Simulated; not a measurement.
# YCo3B2 (P6/mmm): reference runs

Reference runs on YCo3B2: the cell as given and a disturbed copy.

All numbers are computed with an electronic-structure code; they aren't measurements. Logs are shortened: lines on timing, memory, paths and dates and some standing lists are left out, and cuts for length are marked.

## 1. The crystal as given

The structure is hexagonal, space group P6/mmm (No. 191). Conventional cell: a = 5.033 Å, b = 5.033 Å, c = 3.038 Å, α = 90.00°, β = 90.00°, γ = 120.00°. Y (site symmetry 6/mmm) is surrounded by 6 B at 2.91 Å and 12 Co at 2.94 Å and 2 Y at 3.04 Å. Co (site symmetry mmm) has 4 B at 2.10 Å as nearest neighbours. Around B (site symmetry -6m2) lie 6 Co at 2.10 Å.

## 2. Single point, PBE, collinear spin, ferromagnetic start

The input, input.yaml:

```yaml
crystal:
  lattice:
    - [5.033, 0.0, 0.0]
    - [-2.5165, 4.3587058572, 0.0]
    - [0.0, 0.0, 3.038]
  atoms:
    - { symbol: "Y", position: [0.0, 0.0, 0.0] }
    - { symbol: Co, position: [0.0, 0.5, 0.5], spin: 2.0 }
    - { symbol: Co, position: [0.5, 0.5, 0.5], spin: 2.0 }
    - { symbol: Co, position: [0.5, 0.0, 0.5], spin: 2.0 }
    - { symbol: B, position: [0.6666666667, 0.3333333333, 0.0] }
    - { symbol: B, position: [0.3333333333, 0.6666666667, 0.0] }
hamiltonian:
  xc: pbe
  pseudopotentials: { kind: paw }
magnetization:
  spin_polarized: true
kpoints:
  mp_grid: { grid: [6, 6, 9] }
scf:
  occupations: { method: fermi_dirac, width: 0.05 }
output:
  forces: true
  stress: true
  eigenvalues: true
```

Potentials or basis: built-in PAW.

On the command line:

```sh
$ dft run input.yaml --threads 2 --pin off --max-ram 5120MiB --backend cpu --events-out ev --progress --plain --runs-dir out
```

Standard output:

```text
Warning: RAYON_NUM_THREADS=2 ignored (pool sized by the plan → 2); use --threads N
Engine: dft, aarch64-unknown-linux-gnu
Pseudopotentials: kind: paw
Pseudopotential: Y, paw, valence charge 11, recommended cutoff 420 eV (normal), Y.paw
Pseudopotential: Co, paw, valence charge 17, recommended cutoff 420 eV (normal), Co.paw
Pseudopotential: B, paw, valence charge 3, recommended cutoff 420 eV (normal), B.paw
Functional definition: PBE
  parameter kappa = 0.804
  parameter beta = 0.06672455060314922
  exchange = pbe_x(kappa = kappa, mu = beta*pi^2/3)
  correlation = pbe_c(beta = beta)
Crystal: 6 atoms, lattice volume = 66.646 Å³
Basis set: ecut = 420 eV, 1301 PW (Γ), exchange–correlation on 72×72×48 points (8 copies of the dense FFT grid, shifted against one another)
Bands: 45, of which v1, the nominal top of the filled ones, is band 34 counted from 1 (33 counted from 0)
Symmetry: 24 space group operations
Space group: P6/mmm (ITA 191), of the structure as read, at distance tolerance 4.1e-5 Å
Magnetic group: BNS 191.233 (UNI 1463), of the structure as read, at distance tolerance 4.1e-5 Å
k-points: 35 of 324
Non-local potential: Y, projectors of the file, l = 0: 3, l = 1: 2, l = 2: 2, l = 3: 1
Non-local potential: Co, projectors of the file, l = 0: 3, l = 1: 2, l = 2: 3, l = 3: 1
Non-local potential: B, projectors of the file, l = 0: 2, l = 1: 2, l = 2: 1
PAW form: soft (Blöchl's): semilocal exchange-correlation on the pseudo side does not see the compensation charge
PAW one-centre angular grid: Y, 590 points (default); XC on 64 Gauss nodes
PAW one-centre angular grid: Co, 590 points (default); XC on 64 Gauss nodes
PAW one-centre angular grid: B, 110 points (default); XC on 64 Gauss nodes
Initial density: superposition of atomic densities (chi_scale 0.1, normalization cell, long waves kept (reshape's long-wave potential 0.00 eV rms))
Starting moments: Σ|m| = 6 μB on 3 of 6 sites
Initial wavefunctions: pseudopotential atomic-orbital guess
Functional: x = pbe(κ = 0.804, μ = 0.2195149727645171), c = pbe(β = 0.06672455060314922)
SCF iter   1: F=—  HF=-19547.453206 eV  |F-HF|=—  |Δ(HF+E_count)|=         —  Δρ=2.44e-1 (↑2.44e-1 ↓4.27e-2)  dr2=2.93e1  dr2_m=9.06e0  M=1.674 μB ∫|m|=2.337 μB  β_m=0.30  ethr=3.10e-3  ⟨swp⟩=6.0  Hψ=10417  notcnv=0  defer=17
Mixer restart at iter 1: flushing history
preconditioner: auto → Kerker (q_TF=auto, 2.737 Å⁻¹)  [metal: Δε(μ)=0.021 eV  Ē_g=9.533 eV  σ=0.050 eV  W_gap=0.10  n_scr=26 (ndim 8)  ℏωp=29.5 eV  f_vac=0.000  D(μ)=4.67/eV (n_scr^D=56)]
spin=Collinear: Kerker preconditioning applied to the charge; magnetization (m = ρ↑ − ρ↓) channel mixes plain (no charge-response kernel on spin).
SCF iter   2: F=—  HF=-19538.205980 eV  |F-HF|=—  |Δ(HF+E_count)|=         —  Δρ=1.03e-1 (↑1.03e-1 ↓9.15e-2)  dr2=6.95e-1  dr2_m=5.54e0  M=1.388 μB ∫|m|=2.004 μB  β_m=0.30  ethr=3.10e-3  ⟨swp⟩=3.0  Hψ=6964  notcnv=0  defer=205
[... 23 lines left out ...]
SCF iter   5: F=—  HF=-19541.126127 eV  |F-HF|=—  |Δ(HF+E_count)|=   3.40e-1  Δρ=8.32e-2 (↑6.73e-2 ↓8.32e-2)  dr2=2.53e-1  dr2_m=3.44e0  M=1.909 μB ∫|m|=3.177 μB  β_m=0.30  ethr=1.92e-4  ⟨swp⟩=2.0  Hψ=4009  notcnv=0  defer=227
SCF iter   6: F=—  HF=-19541.325996 eV  |F-HF|=—  |Δ(HF+E_count)|=   2.00e-1  Δρ=6.75e-2 (↑6.75e-2 ↓5.64e-2)  dr2=5.06e-2  dr2_m=2.34e0  M=1.685 μB ∫|m|=2.940 μB  β_m=0.30  ethr=1.92e-4  ⟨swp⟩=2.5  Hψ=5344  notcnv=0  defer=221
SCF iter   7: F=—  HF=-19541.489652 eV  |F-HF|=—  |Δ(HF+E_count)|=   1.64e-1  Δρ=5.37e-2 (↑5.35e-2 ↓5.37e-2)  dr2=4.12e-3  dr2_m=1.75e0  M=1.451 μB ∫|m|=2.644 μB  β_m=0.30  ethr=7.44e-5  ⟨swp⟩=2.1  Hψ=4258  notcnv=0  defer=217
SCF iter   8: F=—  HF=-19541.603665 eV  |F-HF|=—  |Δ(HF+E_count)|=   1.14e-1  Δρ=4.61e-2 (↑4.61e-2 ↓4.09e-2)  dr2=1.31e-2  dr2_m=1.16e0  M=1.357 μB ∫|m|=2.450 μB  β_m=0.30  ethr=6.06e-6  ⟨swp⟩=2.0  Hψ=5834  notcnv=0  defer=217
SCF iter   9: F=—  HF=-19541.676119 eV  |F-HF|=—  |Δ(HF+E_count)|=   7.25e-2  Δρ=3.69e-2 (↑3.69e-2 ↓3.66e-2)  dr2=3.41e-4  dr2_m=8.26e-1  M=1.243 μB ∫|m|=2.246 μB  β_m=0.30  ethr=6.06e-6  ⟨swp⟩=2.0  Hψ=4411  notcnv=0  defer=217
Mixer restart at iter 9: flushing history
spin-set hold released at iteration 9 (site moments contracting): the magnetisation degrees of freedom join the quasi-Newton model from the next iteration; the mixer history was flushed
SCF iter  10: F=—  HF=-19541.727067 eV  |F-HF|=—  |Δ(HF+E_count)|=   5.09e-2  Δρ=3.19e-2 (↑3.19e-2 ↓3.15e-2)  dr2=4.97e-4  dr2_m=6.15e-1  M=1.131 μB ∫|m|=2.057 μB  β_m=0.35  ethr=5.01e-7  ⟨swp⟩=2.4  Hψ=5693  notcnv=0  defer=209
SCF iter  11: F=—  HF=-19541.849405 eV  |F-HF|=—  |Δ(HF+E_count)|=   1.22e-1  Δρ=1.89e-2 (↑1.50e-2 ↓1.89e-2)  dr2=9.25e-3  dr2_m=1.75e-1  M=0.728 μB ∫|m|=1.348 μB  β_m=0.70  ethr=5.01e-7  ⟨swp⟩=3.0  Hψ=7147  notcnv=0  defer=209
SCF iter  12: F=—  HF=-19541.905172 eV  |F-HF|=—  |Δ(HF+E_count)|=   5.58e-2  Δρ=6.79e-3 (↑6.79e-3 ↓6.34e-3)  dr2=7.16e-2  dr2_m=1.98e-3  M=0.384 μB ∫|m|=0.614 μB  β_m=0.55  ethr=5.01e-7  ⟨swp⟩=3.4  Hψ=8485  notcnv=0  defer=213
SCF iter  13: F=—  HF=-19541.899601 eV  |F-HF|=—  |Δ(HF+E_count)|=   5.57e-3  Δρ=2.19e-3 (↑1.61e-3 ↓2.19e-3)  dr2=1.27e-3  dr2_m=1.75e-3  M=0.358 μB ∫|m|=0.556 μB  β_m=0.78  ethr=5.01e-7  ⟨swp⟩=3.0  Hψ=6590  notcnv=0  defer=213
SCF iter  14: F=—  HF=-19541.902753 eV  |F-HF|=—  |Δ(HF+E_count)|=   3.15e-3  Δρ=2.04e-3 (↑2.04e-3 ↓1.04e-3)  dr2=4.72e-4  dr2_m=1.38e-3  M=0.352 μB ∫|m|=0.497 μB  β_m=0.80  ethr=5.01e-7  ⟨swp⟩=2.1  Hψ=5379  notcnv=0  defer=213
SCF iter  15: F=—  HF=-19541.903738 eV  |F-HF|=—  |Δ(HF+E_count)|=   9.85e-4  Δρ=7.97e-4 (↑6.52e-4 ↓7.97e-4)  dr2=1.07e-5  dr2_m=3.18e-4  M=0.302 μB ∫|m|=0.396 μB  β_m=0.90  ethr=5.01e-7  ⟨swp⟩=2.0  Hψ=4740  notcnv=0  defer=213
SCF iter  16: F=—  HF=-19541.904091 eV  |F-HF|=—  |Δ(HF+E_count)|=   3.54e-4  Δρ=4.10e-4 (↑2.67e-4 ↓4.10e-4)  dr2=4.27e-5  dr2_m=5.83e-5  M=0.257 μB ∫|m|=0.324 μB  β_m=0.95  ethr=1.57e-8  ⟨swp⟩=3.0  Hψ=6314  notcnv=0  defer=213
SCF iter  17: F=—  HF=-19541.904219 eV  |F-HF|=—  |Δ(HF+E_count)|=   1.28e-4  Δρ=1.72e-4 (↑1.17e-4 ↓1.72e-4)  dr2=2.06e-5  dr2_m=6.83e-6  M=0.204 μB ∫|m|=0.252 μB  β_m=0.98  ethr=1.57e-8  ⟨swp⟩=2.9  Hψ=6063  notcnv=0  defer=213
SCF iter  18: F=—  HF=-19541.904232 eV  |F-HF|=—  |Δ(HF+E_count)|=   1.23e-5  Δρ=9.75e-5 (↑4.18e-5 ↓9.75e-5)  dr2=7.34e-6  dr2_m=1.16e-6  M=0.185 μB ∫|m|=0.232 μB  β_m=0.99  ethr=1.57e-8  ⟨swp⟩=2.0  Hψ=5301  notcnv=0  defer=213
SCF iter  19: F=—  HF=-19541.904232 eV  |F-HF|=—  |Δ(HF+E_count)|=   2.53e-7  Δρ=6.33e-5 (↑6.33e-5 ↓2.93e-5)  dr2=3.74e-6  dr2_m=2.84e-7  M=0.181 μB ∫|m|=0.229 μB  β_m=0.99  ethr=1.08e-8  ⟨swp⟩=2.0  Hψ=3945  notcnv=0  defer=213
SCF iter  20: F=—  HF=-19541.904232 eV  |F-HF|=—  |Δ(HF+E_count)|=   3.83e-7  Δρ=3.19e-5 (↑3.19e-5 ↓6.27e-6)  dr2=5.11e-7  dr2_m=1.34e-7  M=0.184 μB ∫|m|=0.232 μB  β_m=0.81  ethr=5.49e-9  ⟨swp⟩=1.8  Hψ=3433  notcnv=0  defer=213
iter 21 did not close the SCF: its close was put off for a magnetic moment that had not settled (scf_convergence_deferred on its scf_iter line)
SCF iter  21: F=-19541.904232 eV  HF=-19541.904232 eV  |F-HF|=1.17e-8  |Δ(HF+E_count)|=   1.50e-7  Δρ=1.20e-5 (↑9.44e-6 ↓1.20e-5)  dr2=5.32e-9  dr2_m=6.82e-8  M=0.185 μB ∫|m|=0.235 μB  β_m=0.84  ethr=1.47e-10  ⟨swp⟩=1.4  Hψ=7980  notcnv=0
iter 22 did not close the SCF: its close was put off for a magnetic moment that had not settled (scf_convergence_deferred on its scf_iter line)
SCF iter  22: F=-19541.904233 eV  HF=-19541.904233 eV  |F-HF|=2.03e-9  |Δ(HF+E_count)|=   1.73e-7  Δρ=4.41e-6 (↑4.40e-6 ↓4.41e-6)  dr2=3.78e-10  dr2_m=1.15e-8  M=0.187 μB ∫|m|=0.238 μB  β_m=0.92  ethr=7.83e-12  ⟨swp⟩=1.0  Hψ=10030  notcnv=0
iter 23 did not close the SCF: its close was put off for a magnetic moment that had not settled (scf_convergence_deferred on its scf_iter line)
SCF iter  23: F=-19541.904233 eV  HF=-19541.904233 eV  |F-HF|=3.42e-9  |Δ(HF+E_count)|=   2.08e-8  Δρ=2.10e-6 (↑1.19e-6 ↓2.10e-6)  dr2=4.05e-9  dr2_m=5.00e-10  M=0.189 μB ∫|m|=0.239 μB  β_m=0.96  ethr=1.00e-12  ⟨swp⟩=1.0  Hψ=10983  notcnv=0
iter 24 did not close the SCF: its close was put off for a magnetic moment that had not settled (scf_convergence_deferred on its scf_iter line)
SCF iter  24: F=-19541.904233 eV  HF=-19541.904233 eV  |F-HF|=2.18e-11  |Δ(HF+E_count)|=   1.03e-9  Δρ=9.65e-7 (↑6.24e-7 ↓9.65e-7)  dr2=7.46e-11  dr2_m=3.76e-10  M=0.189 μB ∫|m|=0.239 μB  β_m=0.98  ethr=1.00e-12  ⟨swp⟩=1.0  Hψ=8433  notcnv=0
SCF iter  25: F=-19541.904233 eV  HF=-19541.904233 eV  |F-HF|=3.64e-12  |Δ(HF+E_count)|=   1.25e-9  Δρ=1.01e-7 (↑9.05e-8 ↓1.01e-7)  dr2=4.35e-13  dr2_m=5.50e-12  M=0.189 μB ∫|m|=0.239 μB  ethr=1.00e-12  ⟨swp⟩=1.0  Hψ=8874  notcnv=0
SCF 2 converged in 25 iterations: F = -19541.904233 eV  dr2 = 4.35e-13
SCF converged after 15 iterations
Magnetization: 0.1885 μB (34.0943 up, 33.9057 down)
Absolute magnetization: 0.2390 μB (∫|ρ↑−ρ↓|, with the PAW one-centre terms)
Spin contamination: 0.0046 ħ² per cell (⟨S²⟩ above its minimum at these occupations)
Per-site moments (μB) at R_I (Å): [(-0.007311268257801214, 1.1986441107364734), (0.06797675058445217, 0.8670633317163501), (0.06797675058445213, 0.8670633317163505), (0.06797675058445224, 0.8670633317163501), (-0.0013358433076636482, 0.8670633317163501), (-0.0013358433076636846, 0.8670633317163501)]
Free energy (F): -19541.904233 eV
Harris-Foulkes:  -19541.904233 eV  (|F-HF|=8.26e-10)
Internal energy: -19541.871803 eV  (E = F + TS)
E sigma→0 (E₀):  -19541.888018 eV
Entropy (-TS):   -0.032429 eV (-5.405 meV/atom)
Fermi energy:    15.836265 eV
--- Per-component energies (eV) ---
  E_band       = -849.133617
  E_kinetic    = 1771.473110
  E_local      = -10835.094443  (includes V_loc(G=0)·N_el)
  E_nonlocal   = 1429.824252
  E_hartree    = 4601.855181
  E_xc         = -718.981331
  E_vxc        = -896.974291  (∫ρ·V_xc dr)
  E_paw        = -7525.840800  (= ΣΔE_a)
  E_vpaw       = -1522.068791  (= ΣTr[D̂ρ^β])
  E_aug_tail   = 0.000202  (compensation charges beyond the density's cutoff)
  E_ewald      = -8265.107974
  E_smearing   = -0.032429  (= −TS)
  E_closure    = -0.000000  (closes the sum)
  Σ components = -19541.904233   (vs F -19541.904233, Δ=0.00e0)
--- Forces (eV/Å), atoms counted from 1 ---
  atom   1  Y     -0.00000000    -0.00000000     0.00000000
  atom   2  Co     0.00000000    -0.00000000     0.00000000
  atom   3  Co     0.00000000     0.00000000     0.00000000
  atom   4  Co    -0.00000000    -0.00000000     0.00000000
  atom   5  B      0.00000000    -0.00000000     0.00000000
  atom   6  B      0.00000000     0.00000000     0.00000000
  max |Σ_I F_I| component: 3.70e-17 eV/Å
--- Stress (GPa, compression-positive) ---
       -3.642914       0.000000      -0.000000
       -0.000000      -3.642914      -0.000000
       -0.000000      -0.000000      -4.405449
  P = ⅓ Tr σ = -3.8971 GPa (-38.971 kbar)
--- Band table (eV; the first three rows and the last of 70) ---
  k-point 0 ↑: bands = ["-78.9201", "-78.8955", "-78.8955", "-42.5127", "-42.3337", "-42.3337", "-42.2631", "-42.2382", "-42.2382", "-41.9514", "-41.9514", "-41.8826", "-25.7609", "-5.8327", "-5.8327", "-5.3194", "5.1961", "9.9524", "10.3537", "10.3537", "11.7879", "12.1985", "12.4459", "13.4467", "13.4467", "14.1809", "14.1809", "15.1251", "15.1251", "15.2631", "15.2631", "15.3638", "15.3638", "15.5007", "16.3647", "17.1958", "17.2076", "17.4045", "17.4045", "21.9659", "21.9659", "22.9660", "22.9660", "23.1917", "23.1917"]
  k-point 1 ↑: bands = ["-78.9200", "-78.8954", "-78.8954", "-42.5124", "-42.3335", "-42.3335", "-42.2656", "-42.2406", "-42.2406", "-41.9512", "-41.9512", "-41.8825", "-25.7431", "-5.8134", "-5.8134", "-5.4864", "5.3895", "9.7932", "10.5525", "10.5525", "12.0144", "12.1807", "12.5052", "13.4854", "13.4854", "13.8063", "13.8063", "15.1294", "15.1294", "15.1480", "15.1480", "15.4546", "15.7530", "15.7530", "16.3659", "16.6494", "17.3076", "17.3076", "17.8057", "20.9775", "20.9775", "22.9313", "22.9313", "22.9875", "23.5683"]
  k-point 2 ↑: bands = ["-78.9197", "-78.8951", "-78.8951", "-42.5118", "-42.3329", "-42.3329", "-42.2720", "-42.2465", "-42.2465", "-41.9506", "-41.9506", "-41.8821", "-25.6975", "-5.8899", "-5.7641", "-5.7641", "5.9515", "9.4850", "11.1262", "11.1262", "11.6608", "12.5083", "12.9146", "13.2230", "13.2230", "13.5799", "13.5799", "15.0039", "15.0039", "15.2074", "15.2074", "15.3409", "15.9208", "15.9506", "15.9506", "16.3691", "16.9828", "16.9828", "19.0714", "20.3938", "20.3938", "21.6086", "22.8379", "22.8379", "23.5324"]
  k-point 34 ↓: bands = ["-78.8239", "-78.8239", "-78.8116", "-42.3292", "-42.3292", "-42.2339", "-42.1691", "-42.1691", "-42.1560", "-41.9072", "-41.8675", "-41.8675", "-25.6148", "-6.5790", "-5.6826", "-5.6826", "8.7744", "8.7744", "10.6141", "10.6141", "11.5646", "12.9471", "12.9471", "13.2016", "13.2016", "13.5441", "13.8557", "14.8640", "14.8640", "14.9686", "15.0323", "15.0323", "15.4393", "15.6642", "15.6642", "16.0144", "17.6061", "19.0213", "19.0213", "19.9007", "19.9007", "21.5616", "22.2544", "22.2544", "22.5977"]
```

Run time: 25 s. Hardware: 2 threads of Arm Neoverse V2, shared host; peak memory 0.51 GiB.

Results:

```
Free energy            : -19541.9042 eV
Pressure               : -3.9 GPa
Band gap on the k mesh : none (metal or under the smearing width)
Net moment             : 0.19 μB per cell
Absolute moment        : 0.24 μB per cell
Site moments           : Y -0.01; Co +0.07; B -0.00 μB
```

Levels at points of the mesh, in eV from the Fermi level:
Spin up:
```csv
k point,band 31,band 32,band 33,band 34,band 35,band 36,band 37,band 38
"(0.00, 0.00, 0.00)",-0.57,-0.47,-0.47,-0.34,0.53,1.36,1.37,1.57
"(0.00, -0.50, 0.00)",-1.07,-1.05,-0.56,-0.44,0.86,1.28,1.57,3.04
```
Spin down:
| k point | band 32 | band 33 | band 34 | band 35 | band 36 | band 37 |
| --- | --- | --- | --- | --- | --- | --- |
| (0.00, 0.00, 0.00) | -0.48 | -0.48 | -0.29 | 0.58 | 1.37 | 1.38 |
| (0.00, -0.50, 0.00) | -1.01 | -0.48 | -0.40 | 0.87 | 1.36 | 1.59 |

Caveat: the starting moments weren't kept.

[end of part 1 of 2]
